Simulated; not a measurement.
InAs: competing structures

Theory: DFT PBE+D3(BJ), scalar-relativistic, plane waves, PAW. Settings: cutoff 420 eV, Γ-centred meshes spaced at most about 0.3 Å⁻¹, and about 0.25 Å⁻¹ or finer for metals (2π included), Gaussian smearing. No spin polarisation.

Energies over the elements count from the elements' standard structures at the same level, with no fitted energy shifts.

These are static total energies at zero pressure. Larger cells and other orderings weren't all tried, so the list isn't exhaustive. The zero gap of F-43m may come from the functional, which often closes small gaps.

Invented guesses and database cells were relaxed alike, and ends that match in structure were merged. ΔE counts from the first row. Coordination counts As atoms around In (those within 1.25 times the shortest such distance or 1.15 times the sum of covalent radii). The ends were matched against large subsets of the Crystallography Open Database and the Materials Project, so a missing match doesn't prove that a structure is unreported.

```
#                                 reached from          type and space group  atoms  Å³/atom  coordination  ΔE (meV/atom)  gap on mesh (eV)  in databases
1                   a cell as deposited in COD  zinc blende, F-43m (No. 216)      2     28.5          In 4              0              0.00           COD
2  sheets of the CuTe type stacked, one a cell               P-6m2 (No. 187)      2     28.2          In 3            391              0.00      no match
3      sheets of the CuTe type stacked in turn            P6_3/mmc (No. 194)      4     29.2          In 3            492              0.00      no match
```

The lowest: Space group F-43m (No. 216), cubic, a = 6.112 Å. In has 4 As at 2.65 Å; As has 4 In at 2.65 Å. Its energy over the elements is −0.18 eV/atom. It is a structure that the Crystallography Open Database (COD) lists.

```
In As
1.0
     0.00000    3.05609    3.05609
     3.05609    0.00000    3.05609
     3.05609    3.05609    0.00000
In As
1 1
Cartesian
  1.5280 1.5280 1.5280
  0.0000 0.0000 0.0000
```

The second: Space group P-6m2 (No. 187), hexagonal, a = 4.731 Å, c = 2.911 Å. In is surrounded by 3 As at 2.73 Å and 2 In at 2.91 Å; As is surrounded by 3 In at 2.73 Å and 2 As at 2.91 Å. Counting As atoms around In, the first has In 4 and the second has In 3. Cells relaxed within their symmetry can be saddle points. Some candidate types were left out of the draw beforehand, so a known form may be missing.

Zinc blende lies clearly lowest, 391 meV/atom below the nearest competitor. With eight valence electrons per In–As pair, tetrahedral sp³ bonding fills all the bonding states and puts only unlike atoms next to each other. The P-6m2 cell gives up one of these four heteropolar bonds, stretches the rest from 2.65 to 2.73 Å, and gains In–In and As–As contacts at 2.91 Å. For As that is well beyond a normal single bond, so these contacts probably repay little of the loss. Packing isn't the reason, since the volumes are nearly equal, and the In–As count alone can't explain why the two three-coordinated structures differ in energy.

Zinc-blende InAs is in fact a narrow direct-gap semiconductor. Its missing gap probably reflects an In s-like conduction minimum placed too low against the As p valence states; spin-orbit coupling would raise the valence top and not open the gap. The wide energy spacing says nothing about wurtzite, the close tetrahedral rival known from InAs nanowires.
